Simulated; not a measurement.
Runs of the program on In. Symmetry: I4/mmm, No. 139, tetragonal system. Conventional cell: a = 3.251 Å, b = 3.251 Å, c = 4.947 Å, α = 90.00°, β = 90.00°, γ = 90.00°. In (site symmetry 4/mmm) is surrounded by 12 In at 3.25 to 3.38 Å.

```csv
level,pressure (GPa)
PBE,(a)
PBEsol,-0.9
LDA,-2.5
r2SCAN,0.2
```

Alike in all rows: task band structure; potentials or basis all-electron LAPW, scalar-relativistic; no spin polarisation; cell as given; k mesh 11 × 11 × 11; cutoff (eV) 179; smearing fermi-dirac 0.05 eV; basis error allowed 0.001 eV/atom.

Task: Fill in the values left out.

Result: (a) 2.0.

Run times: 4 timed runs behind this needed 6.9 to 7.2 s of wall time each, on one thread of Intel Xeon 6975P-C (Granite Rapids) or Intel Xeon Platinum 8488C (Sapphire Rapids). Shared hosts; development build.
